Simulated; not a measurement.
A plane-wave DFT run (scalar-relativistic PAW potentials unless the input names others): input and command.

```yaml
crystal:
  lattice:
    - [2.5969670546, 0.0, 0.0]
    - [0.0, 2.5969670546, 0.0]
    - [0.0, 0.0, 3.7590928018]
  atoms:
    - { symbol: Mn, position: [0.5, 0.5, 0.5], spin: 1.35 }
    - { symbol: Ir, position: [0.0, 0.0, 0.0] }
basis:
  ecutwfc: 420
kpoints:
  mp_grid: { grid: [20, 20, 14] }
hamiltonian:
  xc: pbesol
scf:
  occupations: { method: gaussian, width: 0.1 }
  initial_density: { chi_scale: 0.0 }
output:
  forces: true
  eigenvalues: true
  stress: true
magnetization:
  spin_polarized: true
```

```bash
dft run input.yaml --threads 1 --pin off --max-ram 2560MiB --backend cpu --events-out ev --progress --plain --runs-dir out
```

Abridged log:
```
Pseudopotentials: kind: paw
Pseudopotential: Mn, paw, valence charge 15, recommended cutoff 420 eV (normal)
Pseudopotential: Ir, paw, valence charge 17, recommended cutoff 420 eV (normal)
Functional definition: PBEsol
Crystal: 2 atoms, lattice volume = 25.352 Å³
Basis set: ecut = 420 eV, 497 PW (Γ), exchange–correlation on 36×36×54 points (8 copies of the dense FFT grid, shifted against one another)
Bands: 21, of which v1, the nominal top of the filled ones, is band 16 counted from 1 (15 counted from 0)
Symmetry: 16 space group operations
Space group: P4/mmm (ITA 123), of the structure as read, at distance tolerance 2.9e-5 Å
Magnetic group: BNS 123.339 (UNI 999), of the structure as read, at distance tolerance 2.9e-5 Å
k-points: 528 of 5600
Initial density: superposition of atomic densities (chi_scale 0, normalization cell)
Starting moments: Σ|m| = 1.35 μB on 1 of 2 sites
Initial wavefunctions: pseudopotential atomic-orbital guess
Functional: x = pbesol(κ = 0.804, μ = 0.12345679), c = pbesol(β = 0.046)
SCF iter   1: F=—  HF=-15668.995177 eV  |F-HF|=—  |Δ(HF+E_count)|=         —  Δρ=9.38e-2 (↑9.38e-2 ↓3.96e-2) dr2=3.22e0  dr2_m=2.64e-1  M=0.774 μB ∫|m|=0.903 μB  β_m=0.30  ethr=3.10e-3  ⟨swp⟩=4.1  Hψ=81202  notcnv=0
Mixer restart at iter 1: flushing history
SCF iter   2: F=—  HF=-15667.512336 eV  |F-HF|=—  |Δ(HF+E_count)|=    1.48e0  Δρ=2.67e-2 (↑2.67e-2 ↓2.38e-2) dr2=5.26e-1  dr2_m=2.31e-2  M=0.975 μB ∫|m|=1.205 μB  β_m=0.34  ethr=3.10e-3  ⟨swp⟩=2.2  Hψ=41793  notcnv=0  defer=532
SCF iter   3: F=—  HF=-15667.655057 eV  |F-HF|=—  |Δ(HF+E_count)|=   1.43e-1  Δρ=1.43e-2 (↑1.34e-2 ↓1.43e-2) dr2=2.20e-2  dr2_m=3.20e-2  M=1.087 μB ∫|m|=1.341 μB  β_m=0.37  ethr=1.64e-3  ⟨swp⟩=2.1  Hψ=35580  notcnv=0  defer=533
SCF iter   4: F=—  HF=-15667.765472 eV  |F-HF|=—  |Δ(HF+E_count)|=   1.10e-1  Δρ=2.29e-2 (↑2.29e-2 ↓7.37e-3) dr2=1.74e-1  dr2_m=3.01e-2  M=1.111 μB ∫|m|=1.409 μB  β_m=0.37  ethr=6.87e-5  ⟨swp⟩=2.1  Hψ=36993  notcnv=0  defer=552
SCF iter   5: F=—  HF=-15667.984684 eV  |F-HF|=—  |Δ(HF+E_count)|=   2.19e-1  Δρ=8.85e-3 (↑8.85e-3 ↓3.21e-3) dr2=3.09e-2  dr2_m=5.28e-3  M=1.104 μB ∫|m|=1.416 μB  β_m=0.69  ethr=6.87e-5  ⟨swp⟩=2.3  Hψ=40697  notcnv=0  defer=597
SCF iter   6: F=—  HF=-15668.058672 eV  |F-HF|=—  |Δ(HF+E_count)|=   7.40e-2  Δρ=2.25e-3 (↑2.25e-3 ↓1.51e-3) dr2=3.58e-3  dr2_m=5.41e-5  M=1.105 μB ∫|m|=1.444 μB  β_m=0.64  ethr=6.87e-5  ⟨swp⟩=2.1  Hψ=39307  notcnv=0  defer=602
SCF iter   7: F=—  HF=-15668.058534 eV  |F-HF|=—  |Δ(HF+E_count)|=   1.38e-4  Δρ=3.64e-4 (↑3.64e-4 ↓3.20e-4) dr2=1.25e-4  dr2_m=1.13e-5  M=1.100 μB ∫|m|=1.436 μB  β_m=0.82  ethr=1.12e-5  ⟨swp⟩=1.9  Hψ=25935  notcnv=0  defer=601
SCF iter   8: F=—  HF=-15668.058756 eV  |F-HF|=—  |Δ(HF+E_count)|=   2.22e-4  Δρ=1.69e-4 (↑1.69e-4 ↓5.60e-5) dr2=1.03e-5  dr2_m=1.70e-6  M=1.099 μB ∫|m|=1.437 μB  β_m=0.82  ethr=3.91e-7  ⟨swp⟩=2.0  Hψ=33557  notcnv=0  defer=601
SCF iter   9: F=—  HF=-15668.058755 eV  |F-HF|=—  |Δ(HF+E_count)|=   5.40e-7  Δρ=4.30e-5 (↑1.86e-5 ↓4.30e-5) dr2=4.38e-7  dr2_m=1.73e-7  M=1.099 μB ∫|m|=1.437 μB  β_m=0.76  ethr=3.22e-8  ⟨swp⟩=1.9  Hψ=25163  notcnv=0  defer=601
SCF iter  10: F=—  HF=-15668.058755 eV  |F-HF|=—  |Δ(HF+E_count)|=   6.45e-8  Δρ=2.88e-5 (↑1.63e-5 ↓2.88e-5) dr2=5.32e-7  dr2_m=2.52e-8  M=1.099 μB ∫|m|=1.437 μB  β_m=0.88  ethr=1.37e-9  ⟨swp⟩=1.9  Hψ=26617  notcnv=0  defer=601
SCF iter  11: F=—  HF=-15668.058755 eV  |F-HF|=—  |Δ(HF+E_count)|=   1.24e-9  Δρ=4.69e-6 (↑4.69e-6 ↓1.72e-6) dr2=9.70e-9  dr2_m=1.67e-9  M=1.099 μB ∫|m|=1.437 μB  β_m=0.81  ethr=1.37e-9  ⟨swp⟩=1.5  Hψ=24195  notcnv=0  defer=601
SCF iter  12: F=-15668.058755 eV  HF=-15668.058755 eV  |F-HF|=7.75e-10  |Δ(HF+E_count)|=   3.90e-9  Δρ=8.48e-7 (↑8.48e-7 ↓6.99e-7) dr2=8.16e-10  dr2_m=8.10e-12  M=1.099 μB ∫|m|=1.437 μB  ethr=3.03e-11  ⟨swp⟩=4.5  Hψ=70717  notcnv=0
SCF 1 converged in 12 iterations: F = -15668.058755 eV  dr2 = 8.16e-10
the search or the solves at the SCF's close seem to have found levels that the self-consistency loop had missed (the run counts 1). By its estimate they hold under 1e-12 electrons; where the run keeps them, the occupations were computed again with them
SCF converged after 12 iterations
Magnetization: 1.0986 μB (16.5493 up, 15.4507 down)
Absolute magnetization: 1.4387 μB (∫|ρ↑−ρ↓|, with the PAW one-centre terms)
Spin contamination: 0.0841 ħ² per cell (⟨S²⟩ above its minimum at these occupations)
Per-site moments (μB) at R_I (Å): [(1.23107716, 1.07124891), (-0.13509098, 1.07124891)]
Free energy (F): -15668.058755 eV
Harris-Foulkes:  -15668.058755 eV  (|F-HF|=7.75e-10)
Internal energy: -15668.049718 eV  (E = F + TS)
E sigma→0 (E₀):  -15668.054237 eV
Entropy (-TS):   -0.009038 eV (-4.519 meV/atom)
Fermi energy:    22.759633 eV
--- Forces (eV/Å), atoms counted from 1 ---
  atom   1  Mn     0.00000000     0.00000000     0.00000000
  atom   2  Ir     0.00000000     0.00000000     0.00000000
--- Stress (GPa, compression-positive) ---
        0.000129       0.000000       0.000000
        0.000000       0.000129       0.000000
        0.000000       0.000000     -15.088420
  P = ⅓ Tr σ = -5.0294 GPa (-50.294 kbar)
```

Apart from outputs, empty bands and the relaxation, which only the reference makes, the input differs from a reference run on usual settings in scf.initial_density.chi_scale: not typed → 0.0. The reference, at the same geometry, ended its own course with pressure -5.03 GPa, largest force 0.000 eV/Å, no gap on the mesh. This run converged in 12 SCF iterations with an energy at zero smearing within 0.01 meV/atom of the reference's, pressure -5.03 GPa, largest force 0.000 eV/Å, no gap on the mesh.

Time: 50 s on 1 thread of Intel(R) Xeon(R) Platinum 8259CL CPU @ 2.50GHz (Skylake/Cascade Lake), on a shared host, peak memory 0.76 GiB.